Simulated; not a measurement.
Input for the program (plane-wave DFT), AgSbSe$_{2}$:

```yaml
crystal:
  lattice:
    - [4.094801, 0.0, 0.0]
    - [0.0, 4.094801, 0.0]
    - [0.0, 0.0, 5.78015]
  atoms:
    - { symbol: Ag, position: [0.0, 0.0, 0.0] }
    - { symbol: Sb, position: [0.5, 0.5, 0.5] }
    - { symbol: Se, position: [0.0, 0.0, 0.5] }
    - { symbol: Se, position: [0.5, 0.5, 0.0] }
basis:
  ecutwfc: 420
kpoints:
  mp_grid: { grid: [4, 4, 4] }
hamiltonian:
  xc: pbe
scf:
  occupations: { method: gaussian, width: 0.032 }
output:
  forces: true
  stress: true
  eigenvalues: true
```

Command:

```bash
dft run input.yaml --threads 1 --pin off --max-ram 1331MiB --backend cpu --events-out ev --progress --plain --runs-dir out
```

From the log (HF is the Harris–Foulkes energy, dr2 the density residual in eV):

```text
Pseudopotential: Ag, paw, valence charge 19, recommended cutoff 420 eV (normal)
Pseudopotential: Sb, paw, valence charge 15, recommended cutoff 420 eV (normal)
Pseudopotential: Se, paw, valence charge 16, recommended cutoff 420 eV (normal)
Crystal: 4 atoms, lattice volume = 96.918 Å³
Basis set: ecut = 420 eV, 1891 PW (Γ), exchange–correlation on 60×60×80 points (8 copies of the dense FFT grid, shifted against one another)
Bands: 40, of which v1, the nominal top of the filled ones, is band 33 counted from 1 (32 counted from 0)
Symmetry: 16 space group operations
Space group: P4/mmm (ITA 123), of the structure as read, at distance tolerance 4.6e-5 Å
k-points: 18 of 64
Initial density: superposition of atomic densities, corrected by the library's trained network
SCF iter   1: HF=-25013.666299 eV  Δρ=2.15e-3  dr2=8.06e-3
SCF iter   2: HF=-25013.664520 eV  Δρ=1.06e-3  dr2=8.34e-4
SCF iter   3: HF=-25013.664609 eV  Δρ=6.92e-4  dr2=4.03e-4
SCF iter   4: HF=-25013.664515 eV  Δρ=1.74e-4  dr2=4.12e-5
SCF iter   5: HF=-25013.664510 eV  Δρ=7.03e-5  dr2=1.02e-5
SCF iter   6: HF=-25013.664510 eV  Δρ=3.22e-5  dr2=1.77e-6
SCF iter   7: HF=-25013.664509 eV  Δρ=1.10e-5  dr2=2.31e-7
SCF iter   8: F=-25013.664509 eV  HF=-25013.664509 eV  Δρ=3.33e-6  dr2=1.75e-8
SCF 1 converged in 8 iterations: F = -25013.664509 eV  dr2 = 1.75e-8
SCF converged after 8 iterations
Free energy (F): -25013.664509 eV
E sigma→0 (E₀):  -25013.663160 eV
Entropy (-TS):   -0.002698 eV (-0.674 meV/atom)
Fermi energy:    9.908441 eV
--- Forces (eV/Å), atoms counted from 1 ---
  atom   1  Ag     0.00000000     0.00000000     0.00000000
  atom   2  Sb     0.00000000    -0.00000000     0.00000000
  atom   3  Se    -0.00000000    -0.00000000     0.00000000
  atom   4  Se     0.00000000     0.00000000     0.00000000
--- Stress (GPa, compression-positive) ---
       -0.768184       0.000000       0.000000
        0.000000      -0.768184       0.000000
        0.000000       0.000000      -0.939425
  P = ⅓ Tr σ = -0.8253 GPa (-8.253 kbar)
```

The inputs are trials, many of them unsound on purpose. Their numbers show the effect of the settings and aren't properties of the material.

Of two timed runs behind this (PBE single point; inputs of 4 atoms), the shorter needed 7.8 s of wall time and the longer 8.3 s, on one thread (processor not recorded). The program was a development build.
